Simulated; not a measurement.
CsCl, DFT, LDA, all-electron PAW with datasets made for the crystal, scalar-relativistic, run on 1 thread of Arm Neoverse V2 on a shared host.

The cell is COD entry 9008620, as deposited and not checked against the literature; nothing was relaxed. The listed cell was then made from it by scaling, straining or moving an atom.

Command: `dft run input.yaml --threads 1 --pin off --max-ram 3072MiB --backend cpu --events-out ev --progress --plain --runs-dir out`

```yaml
crystal:
  lattice:
    - [0.0702, 3.5451, 3.5451]
    - [3.5451, 0.0702, 3.5451]
    - [3.5451, 3.5451, 0.0702]
  atoms:
    - { symbol: Cs, position: [0.0, 0.0, 0.0] }
    - { symbol: Cl, position: [0.5, 0.5, 0.5] }
kpoints:
  mp_grid: { grid: [6, 6, 6] }
scf:
  occupations: { method: fermi_dirac, width: 0.02 }
hamiltonian:
  xc: lda
  pseudopotentials: { kind: all_electron, datasets: crystal }
output:
  forces: true
  stress: true
  eigenvalues: true
  efg: { contact_densities: true }
```

How large is the problem that the program sets up?

32 irreducible k-points, 549 plane waves at Γ, 12 bands.

Estimate the wall time and the peak memory.

5.3 s of wall time for 9 SCF iterations, with a peak of 0.4 GiB. Times on shared machines scatter by tens of per cent.

And the same cell and mesh by PAW (frozen-core files), asked for forces, stress, eigenvalues, efg, write_density, write_potential, elf, on the same hardware?

4 s, peak memory 0.4 GiB.
